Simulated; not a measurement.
## ZnSnO3: Sn interstitial

Method: DFT PBE, scalar-relativistic, plane waves, PAW. Run with 420 eV cutoff, 2×2×2 k-mesh, shifted by half a step, Gaussian smearing of 0.01 eV, collinear spin in charge +1, +3 alone.

Host crystal, relaxed:

```
CELL_PARAMETERS angstrom
2.67114 1.54219 4.73664
-2.67114 1.54219 4.73664
0.00000 -3.08437 4.73664
ATOMIC_POSITIONS crystal
Zn 0.28340 0.28340 0.28340
Zn 0.78340 0.78340 0.78340
Sn 0.00186 0.00186 0.00186
Sn 0.50186 0.50186 0.50186
O 0.89330 0.21338 0.60666
O 0.60666 0.89330 0.21338
O 0.21338 0.60666 0.89330
O 0.10666 0.71338 0.39330
O 0.71338 0.39330 0.10666
O 0.39330 0.10666 0.71338
```

Supercell of 40 atoms, rows in host cell vectors: -1 1 1; 1 -1 1; 1 1 -1. Atoms relax at the host's cell from a start displaced at random by 0.06 Å near the defect, so other minima may exist. The cell is small, so energies carry finite-size errors of tenths of an eV. The host's Kohn–Sham gap is 1.10 eV. Atoms are taken from and returned to the elements' standard states. Charged cells are corrected for image charges with the computed static dielectric tensor (mean 18.5) and aligned with the host's potential at far atoms (alignment terms reach 2.18 eV; the program doubts the alignment in some charges, where it is up to 2.18 eV). No band-filling term is added, and the Fermi level counts from the host's valence band top.

Defect: Sn interstitial set at (0.208, 0.917, 0.458) of the host cell. In charges +3, +2, +1, 0 some atom moved by up to 1.5 Å, so the relaxed defect can differ in kind from the start. Before relaxation its nearest neighbours are 1 O at 1.79 Å, 1 O at 1.81 Å, 1 O at 1.85 Å, 1 Zn at 1.92 Å, 1 Sn at 1.95 Å, 1 O at 2.09 Å.

| charge | E_f at the valence band top (eV) | over the neutral state (eV) | moment (μB) | largest move (Å) | atoms near the site |
| --- | --- | --- | --- | --- | --- |
| +3 | -1.10 | -7.12 | 0.50 | 1.49 | 6 O at 2.09 Å, 1 Zn at 2.48 Å, 1 Sn at 2.78 Å |
| +2 | 0.68 | -5.35 | 0.00 | 1.49 | 6 O at 2.09 Å, 1 Zn at 2.49 Å, 1 Sn at 2.79 Å |
| +1 | 3.46 | -2.57 | 0.50 | 1.45 | 3 O at 2.18 Å, 3 O at 2.27 Å, 1 Zn at 2.31 Å, 1 Sn at 2.88 Å |
| 0 | 6.03 | 0.00 | 0.00 | 1.45 | 3 O at 2.19 Å, 3 O at 2.30 Å, 1 Zn at 2.31 Å, 1 Sn at 2.89 Å |

Among the charges computed the stable one is +3 at the valence band top and stays so across the gap. In charge +2, +1, 0 the extra carrier would gain by moving to a band edge of the host, so it isn't bound in the gap. In charge +3, +1 the cell has partly filled bands: a level of the defect may be part filled, the carrier may sit in the host's bands, or levels may cross between the k points, so transitions that involve it are doubtful. Other sites of the defect weren't tried. Fractional moments come from partly filled bands of the small cell.

Time and hardware: 8 of the runs behind this (inputs of 2 to 41 atoms) needed 6.6 s to 1.9 min of wall time each (median 50 s), on 1 to 4 threads of AMD EPYC 9R45 (Zen 5) or Arm Neoverse V2 (where recorded). Among them: PBE single point (40 atoms), 13 s on 4 threads; PBE relaxation (4 runs, 41 atoms), 60 s to 1.9 min each on 4 threads. Launch command of the longest: `dft run input.yaml --threads 4 --pin off --max-ram 10240MiB --backend cpu --events-out ev --progress --plain --runs-dir out`. Each time covers all that its run computed. Some machines were shared, so the times are rough. The program was a development build.
